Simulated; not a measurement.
Space group Pm-3m (No. 221). a = 3.884 Å, b = 3.884 Å, c = 3.884 Å, α = 90.00°, β = 90.00°, γ = 90.00°
| atom | site | symmetry | x | y | z |
| --- | --- | --- | --- | --- | --- |
| Mn | 3c | 4/mm.m | 0.0000 | 0.5000 | 0.5000 |
| Rh | 1a | m-3m | 0.0000 | 0.0000 | 0.0000 |
| N | 1b | m-3m | 0.5000 | 0.5000 | 0.5000 |

Equation of state of this Mn₃RhN structure (not necessarily the ground state), with shape and atoms relaxed at each volume where symmetry leaves them free. It has no gap at any of these volumes. These are results of DFT PBE, scalar-relativistic, plane waves, PAW, not measurements.

Settings: cutoff 420 eV, Γ-centred mesh 10×10×10 on the computed 5-atom cell, Gaussian smearing of 0.10 eV; collinear spin.

| V (Å³/atom) | E − E(largest V) (meV/atom) | P (GPa) |
| --- | --- | --- |
| 11.016 | -35.91 | 2.90 |
| 11.367 | -40.65 | 4.62 |
| 11.719 | -47.11 | -0.03 |
| 12.071 | -41.23 | -4.77 |
| 12.422 | -26.46 | -7.95 |
| 12.891 | 0.00 | -10.07 |

Q: Does one Birch–Murnaghan curve describe these points?

A: Not well: the fit leaves 1.52 meV/atom rms, which suggests a change of structure or state along the series.

The state reached may not be the lowest one. The program reads another magnetic order as possibly lower. Moments started parallel, and an antiferromagnetic order may lie lower.

2 further runs of this set didn't finish or converge.

Cost: 6 runs of about 7.1 core-minutes in all, on Intel Xeon Platinum 8175M (Skylake/Cascade Lake) (shared hosts).